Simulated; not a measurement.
The system is NiS.

```xyz
4
Lattice="3.4250 0.0000 0.0000 -1.7125 2.9661 0.0000 0.0000 0.0000 5.3400" Properties=species:S:1:pos:R:3 pbc="T T T"
Ni    0.0000    0.0000    2.6700
Ni    0.0000    0.0000    0.0000
S     1.7125    0.9887    4.0050
S     0.0000    1.9774    1.3350
```

Base run:

| Property | Result |
| --- | --- |
| Program | unnamed code |
| Functional | PBEsol |
| Potentials or basis | built-in PAW |
| Cutoff | 420 eV (not typed: the program's choice for these potentials) |
| k mesh | 8 × 8 × 4 |
| Occupations | fermi-dirac, width 0.05 eV |
| Spin | collinear spin, ferromagnetic start |
| Starting moments | [1.5, 1.5, 0.0, 0.0] μB |
| Fixed moment | 3 μB |

Its results: pressure -3.0 GPa; site moments Ni +1.05; S +0.33 μB.

**Question.** The run is repeated on the same cell with these changes: fixed moment from 3 μB to 2.5 μB; moments at the start from [1.5, 1.5, 0.0, 0.0] to [1.25, 1.25, 0.0, 0.0]. What comes out?

**Answer.** Pressure -4.7 GPa; site moments Ni +0.89; S +0.26 μB.

Caveats: the total moment is fixed, so each spin has its own Fermi level; the PAW data sets come from PBE, with cores solved anew for the run's functional, which leaves a small shift of forces and pressure; the thresholds are loose for stress.

Of two timed runs behind this (PBEsol single point; inputs of 4 atoms), the shorter needed 0.95 s of wall time and the longer 0.99 s, on 2 threads of AMD EPYC 9R45 (Zen 5). Launch command: `dft run input.yaml --threads 2 --pin off --max-ram 5632MiB --backend cpu --events-out ev --progress --plain --runs-dir out`. The hosts were shared, and the program was a development build.
